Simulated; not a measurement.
Crystal: MnH2O2 (Pyrochroite).

```
Mn O H
1.0
     3.25000    0.00000    0.00000
    -1.62500    2.81458    0.00000
     0.00000    0.00000    4.48000
Mn O H
1 2 2
Direct
  0.00000 0.00000 0.00000
  0.66667 0.33333 0.77400
  0.33333 0.66667 0.22600
  0.66667 0.33333 0.55400
  0.33333 0.66667 0.44600
```

Alike in all runs: program unnamed; functional PBE; potentials or basis built-in PAW; cutoff 420 eV (not typed: the program's choice for these potentials); k mesh 9 × 9 × 6; occupations fermi-dirac, width 0.05 eV.

The same cell was started in several ways:

```tsv
start	free energy over the lowest (meV/atom)	net moment (μB)	site or absolute moments (μB)	gap
no spin polarisation	366.6	-	-	none (metal or under the smearing width)
collinear spin, random start of up to 3.06 μB	0.0	5.00	Mn +4.11; O +0.05; H +0.01	0.28 eV
collinear spin, ferromagnetic start of up to 4 μB	0.0	5.00	Mn +4.11; O +0.05; H +0.01	0.28 eV
```

Allowing spin polarisation gains 367 meV/atom. A still lower state may exist.

Caveats: the cell is far from rest, so the order of the states can change on relaxing; odd divisions of the mesh miss points on the zone boundary, where band edges often lie, so the gap on the mesh can be too wide (some runs); a cell with one magnetic atom can't hold antiferromagnetic order, which such compounds often take (some runs); forces of over 1 eV/Å show positions far from the minimum, so gaps and moduli don't describe the material at rest (some runs); an odd number of electrons without spin polarisation forces a metal (some runs); a magnetic or distorted state may lie lower (some runs); semilocal functionals often make such compounds metallic where correlation or magnetic order opens a gap, which also shifts bond lengths (some runs).

Timing: 3 timed runs behind this (PBE single point; inputs of 5 atoms) took 2.1 to 5.4 s of wall time each, on 2 threads of Arm Neoverse V1. Launch command: `dft run input.yaml --threads 2 --pin off --max-ram 5632MiB --backend cpu --events-out ev --progress --plain --runs-dir out`. The hosts were shared with other jobs. The program was a development build.
